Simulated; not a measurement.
**Co: the effect of fixed moment**

The system is Co.

```
CELL_PARAMETERS angstrom
2.47200 0.00000 0.00000
-1.23600 2.14081 0.00000
0.00000 0.00000 4.02114
ATOMIC_POSITIONS crystal
Co 0.66667 0.33333 0.75000
Co 0.33333 0.66667 0.25000
```

Alike in all runs:

| Item | Value |
| --- | --- |
| Program | unnamed code |
| Task | single point |
| Functional | PBEsol |
| Potentials or basis | built-in PAW |
| Cutoff | 420 eV (not typed: the program's choice for these potentials) |
| k mesh | 10 × 10 × 6 |
| Occupations | fermi-dirac, width 0.05 eV |

```tsv
fixed moment	spin	starting moments	energy over the lowest run (meV/atom)	pressure (GPa)
0	collinear spin, program default start	-	200.5	-17.4
1	collinear spin, ferromagnetic start	[0.5, 0.5] μB	169.5	-16.5
2	collinear spin, ferromagnetic start	[1.0, 1.0] μB	99.5	-13.1
3	collinear spin, ferromagnetic start	[1.5, 1.5] μB	0.0	-7.4
4	collinear spin, ferromagnetic start	[2.0, 2.0] μB	132.0	3.1
5	collinear spin, ferromagnetic start	[2.5, 2.5] μB	?	?
6	collinear spin, ferromagnetic start	[3.0, 3.0] μB	1895.4	41.8
8	collinear spin, ferromagnetic start	[4.0, 4.0] μB	6081.5	110.5
```

Problem. What does the run with fixed moment 5 give?

Solution. Energy over the lowest run 715.7 meV/atom; pressure 18.9 GPa.

Worked out: A parabola through the other rows of the energy over the lowest run, of slope 1020 meV/atom per unit of fixed moment there, gives 1154.7 meV/atom, against the run's 715.7. A parabola through the other rows of the pressure, of slope 20.7 GPa per unit of fixed moment there, gives 22.2 GPa, against the run's 18.9.

Caveats: the total moment is fixed, so each spin has its own Fermi level; the PAW data sets come from PBE, with cores solved anew for the run's functional, which leaves a small shift of forces and pressure; the thresholds are loose for stress; the pressure on the cell as given is tens of GPa (some runs).

Time and hardware: 8 timed runs behind this (PBEsol single point; inputs of 2 atoms) took 1.8 to 2.4 s of wall time each (median 2.1 s), on 2 threads of Arm Neoverse V2. Launch command: `dft run input.yaml --threads 2 --pin off --max-ram 5632MiB --backend cpu --events-out ev --progress --plain --runs-dir out`. The hosts were shared with other jobs. The program was a development build.
